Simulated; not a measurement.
The calculation used DFT PBE, scalar-relativistic, plane waves, PAW, and for the lanthanide a 4f-in-core norm-conserving potential. All cells share a 660 eV cutoff and Γ-centred k meshes spaced at most about 0.3 Å⁻¹ (about 0.25 or finer for metals, 2π included). No spin polarisation.

Each guess is relaxed in cell and atoms at zero pressure, on a coarse mesh first where it starts far from rest and then on a converged one. The steps can't lower the symmetry of the start, but it can rise. Energies are static (0 K, no zero-point motion).

Two unrelaxed guesses for PrSi:

A.

```xyz
2
Lattice="2.9556 0.0000 0.0000 -1.4778 2.5596 0.0000 0.0000 0.0000 6.1925" Properties=species:S:1:pos:R:3 pbc="T T T"
Pr    0.0000    0.0000    3.0963
Si    0.0000    0.0000    0.0000
```

B.

```xyz
2
Lattice="0.0000 2.8662 2.8662 2.8662 0.0000 2.8662 2.8662 2.8662 0.0000" Properties=species:S:1:pos:R:3 pbc="T T T"
Pr    0.0000    0.0000    0.0000
Si    2.8662    2.8662    2.8662
```

Question: Do they relax into the same structure? If not, which is lower?

Answer: No. B ends lower, by 1.07 eV/atom. A: P6/mmm at 23.4 Å³/atom → P6/mmm at 28.1 Å³/atom; B: Fm-3m at 23.5 Å³/atom → Fm-3m (rock salt type) at 28.0 Å³/atom. Counting Si atoms around Pr (those within 1.25 times the shortest such distance or 1.15 times the sum of covalent radii, 1.27 where that leaves under three), the end of A has Pr 2 and the end of B has Pr 6. End of A. Conventional cell: a = 3.301 Å, c = 5.946 Å. Pr has 2 Si at 2.97 Å and 6 Pr at 3.30 Å; Si is surrounded by 2 Pr at 2.97 Å and 6 Si at 3.30 Å. End of B. Conventional cell: a = 6.073 Å. Pr has 6 Si at 3.04 Å; Si is surrounded by 6 Pr at 3.04 Å.

Ends held by symmetry can be saddle points. Neither end is the lowest form computed: that has the FeB type, space group Pnma (No. 62), is reached from a Materials Project cell and lies 0.33 eV/atom below the better end. Some structure types and database cells were kept out of the candidates from the start, so a known form may be missing.

The lanthanide is trivalent by construction, without f bands, f moments or other valences.
